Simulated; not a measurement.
Input of a run:

Contents of input.yaml:

```yaml
crystal:
  lattice:
    - [0.0, 2.179, 2.179]
    - [2.179, 0.0, 2.179]
    - [2.179, 2.179, 0.0]
  atoms:
    - { symbol: Si, position: [0.0, 0.0, 0.0] }
    - { symbol: C, position: [0.75, 0.75, 0.75] }
kpoints:
  mp_grid: { grid: [10, 10, 10] }
scf:
  occupations: { method: fermi_dirac, width: 0.05 }
hamiltonian:
  xc: lda
  pseudopotentials: { kind: all_electron, lapw: { basis_error: 0.001 } }
output:
  forces: true
  stress: true
relax:
  f_tol: 0.01
  max_steps: 60
  cell: {}
```

Potentials or basis: all-electron LAPW, scalar-relativistic.

The run is started by

```sh
$ dft run input.yaml --threads 1 --pin off --max-ram 3072MiB --backend cpu --events-out ev --progress --plain --runs-dir out
```

Predict the space group after relaxing (to 0.05 Å).

F-43m (No. 216).

Predict the relaxed cell.

a = 3.061 Å, b = 3.061 Å, c = 3.061 Å, α = 60.00°, β = 60.00°, γ = 60.00°.

Final structure:
```yaml
crystal:
  lattice:
    - [0.00000, 2.16442, 2.16442]
    - [2.16442, 0.00000, 2.16442]
    - [2.16442, 2.16442, 0.00000]
  atoms:
    - { symbol: Si, position: [0.00000, 0.00000, 0.00000] }
    - { symbol: C, position: [0.75000, 0.75000, 0.75000] }
```

LDA usually gives volumes a few per cent too small. Zero-point motion and thermal expansion aren't in these numbers.

The LDA cell relaxation behind this (2 atoms in its input) took 19 s of wall time on one thread of Arm Neoverse V1, with a peak memory of 0.25 GiB. The host was shared, so the time is rough. The program was a development build.
